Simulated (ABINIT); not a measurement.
Crystal: YN.

```
CELL_PARAMETERS angstrom
0.00000 2.64799 2.64799
2.64799 0.00000 2.64799
2.64799 2.64799 0.00000
ATOMIC_POSITIONS crystal
Y 0.00000 0.00000 0.00000
N 0.25000 0.25000 0.25000
```

The cell comes from a database or a generator and needn't be the stable form of this composition.

* Program: ABINIT 10.8.3 (patched build)
* Task: single point
* Functional: PBE
* Potentials or basis: JTH PAW PBE v2.0
* Cutoff: 707 eV
* k mesh: 9 × 9 × 9
* Occupations: fermi-dirac, width 0.05 eV
* Spin: no spin polarisation

On this cell: pressure -1.1 GPa; largest force zero by symmetry; band gap on the k mesh 2.10 eV, indirect (least direct gap 2.32 eV).

The same run follows on a disturbed copy (atoms moved at random, drawn with an rms of 0.05 Å):

```xyz
2
Lattice="0.0000 2.6480 2.6480 2.6480 0.0000 2.6480 2.6480 2.6480 0.0000" Properties=species:S:1:pos:R:3 pbc="T T T"
Y    -0.0097   -0.0061    0.0304
N     1.3345    1.3129    1.3445
```

Task: What does the disturbed cell give?

Result: The energy moves by +1.0 meV/atom; pressure -1.1 GPa; largest force 0.175 eV/Å; band gap on the k mesh 2.10 eV, indirect (least direct gap 2.31 eV).

Forces in eV/Å, atoms in the order of the input:
```
Y    0.154 -0.033 -0.076
N   -0.154  0.033  0.076
```

Stress tensor (GPa, compression positive):
```
-1.09  0.24  0.11
 0.24 -1.08 -0.49
 0.11 -0.49 -1.08
```

Caveats: an odd mesh through Γ misses points on the zone boundary, where band edges often lie.

Timing: of two timed runs behind this (PBE single point; inputs of 2 atoms), the shorter took 13 s of wall time and the longer 2 min, on one thread of AMD EPYC 9R45 (Zen 5). Launch command: `abinit run.abi > log 2>&1`. The hosts were shared with other jobs.
